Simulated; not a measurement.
## YIn3: one input, then a changed one

The cell is COD entry 1539399, as deposited and not checked against the literature; nothing was relaxed.

First run: DFT, PBE, all-electron PAW with datasets made for the crystal, scalar-relativistic.

Command: `dft run input.yaml --threads 1 --pin off --max-ram 4096MiB --backend cpu --events-out ev --progress --plain --runs-dir out` The run took 24 s on 1 thread of Arm Neoverse V2 (shared host), peak memory 0.58 GiB.

```yaml
crystal:
  lattice:
    - [4.6, 0.0, 0.0]
    - [0.0, 4.6, 0.0]
    - [0.0, 0.0, 4.6]
  atoms:
    - { symbol: "Y", position: [0.0, 0.0, 0.0] }
    - { symbol: In, position: [0.0, 0.5, 0.5] }
    - { symbol: In, position: [0.5, 0.0, 0.5] }
    - { symbol: In, position: [0.5, 0.5, 0.0] }
kpoints:
  mp_grid: { grid: [8, 8, 8] }
  band_path:
    path:
      - [0.0, 0.0, 0.0]
      - [0.0, 0.5, 0.0]
      - [0.5, 0.5, 0.0]
      - [0.0, 0.0, 0.0]
      - [0.5, 0.5, 0.5]
      - [0.0, 0.5, 0.0]
      - [0.5, 0.5, 0.5]
      - [0.5, 0.5, 0.0]
    npoints: 8
scf:
  occupations: { method: fermi_dirac, width: 0.08 }
hamiltonian:
  xc: pbe
  pseudopotentials: { kind: all_electron, datasets: crystal }
output:
  forces: true
  stress: true
  eigenvalues: true
  efg: { contact_densities: true }
```

Result: converged; pressure 2.09 GPa; no gap on the k mesh; 9 SCF iterations.

No spin–orbit coupling, which matters for the heavy atoms here.

A second input differs as follows:

```diff
@@ -24,4 +24,5 @@
 scf:
   occupations: { method: fermi_dirac, width: 0.08 }
+  max_iter: 3
 hamiltonian:
   xc: pbe
```

What is wrong with it, and what does the program do?

The fault is too few SCF iterations. The run did not converge (3 SCF iterations). The log ends:
```
SCF iter   1: F=—  HF=-572259.264518 eV  |F-HF|=—  |Δ(HF+E_count)|=         —  Δρ=2.29e-2  dr2=8.57e-1  ethr=1.65e-3  ⟨swp⟩=3.1  Hψ=5151  notcnv=0
preconditioner: auto → Kerker (q_TF=auto, 2.442 Å⁻¹)  [metal: Δε(μ)=0.070 eV  Ē_g=14.339 eV  σ=0.080 eV  W_gap=0.22  n_scr=26 (ndim 8)  ℏωp=26.1 eV  f_vac=0.000  D(μ)=1.46/eV (n_scr^D=6)]
SCF iter   2: F=—  HF=-572259.078954 eV  |F-HF|=—  |Δ(HF+E_count)|=   1.86e-1  Δρ=1.47e-2  dr2=3.72e-1  ethr=1.65e-3  ⟨swp⟩=2.1  Hψ=2095  notcnv=0  defer=1
iter 3 solved again at ethr=4.97e-5 eV; its pass at ethr=7.44e-4 eV (dr2=2.48e-2 eV) is discarded
SCF iter   3: F=—  HF=-572258.973416 eV  |F-HF|=—  |Δ(HF+E_count)|=   1.06e-1  Δρ=3.59e-3  dr2=2.36e-2  ethr=4.97e-5  ⟨swp⟩=2.9  Hψ=4509  notcnv=0  defer=1
Error: did not converge after 3 iterations: dr2 = 2.36e-2 (threshold 1.00e-7), under the density mixer `msr1`, which `scf.mixing.algorithm: auto` chose by the deck's other keys (type `scf.mixing.algorithm: msr1` to keep it); raise `scf.max_iter`, which need not help a stalled SCF, or adjust the mixing (`scf.mixing`) or, under a smearing, its width (`scf.occupations.width`, in either direction: another width is another result); this SCF holds its density and magnetisation to the symmetry operations that it keeps, and cannot end on a state that breaks one of them: if the state sought breaks one, re-run with `crystal.symmetry.detect: false`, without `crystal.symmetry.time_reversal: true`, on a non-collinear deck whose state breaks time reversal, with `crystal.symmetry.time_reversal: false` beside it (there exact exchange or a DFT+U term alone can polarise the run; a magnetic state wants starting moments), where the deck allows it (that run may end on another state, and need not converge either); this run sums exchange and correlation on more points than the dense box has (`basis.xc_grid`), where a deck that converges on the dense box may not converge: try another level (where the key is left out runs that use forces, runs that use the stress, dielectric runs by a finite field, finite-displacement phonons, runs of phonons.displacement_patterns under a GGA or a meta-GGA, phonons by method: dfpt, dielectric runs by the response, runs on support functions, runs on PAW files under a meta-GGA or a hybrid on one, runs at kind: all_electron or under a hybrid on a GGA, runs under a text's formulas of a gradient, and runs on PAW files that evaluate rPW86 or Becke's exchange or LYP's correlation can take a finer level, which can go by the root key accuracy; a number is taken as typed), or, where it is served, `1`, the dense box, on which forces and the stress change with where the atoms sit on the grid; a lower level also moves a field's Born charges, by the response (dielectric, § Limitations, in the input reference) or by a finite field; under a meta-GGA, try another mixer (`scf.mixing.algorithm: anderson` or `broyden`); mind that the stability of the state on which such a run converges can go unchecked at the default of `scf.lower_state_search`; see `basis.xc_grid`, Limitations — the other mixer that `auto` picks from is left to try (`scf.mixing.algorithm: broyden`); it can need more iterations, either can converge an SCF that the other leaves open, and the two can end on different states; the input reference at `scf.mixing.algorithm` says more, and from which start to try it
```
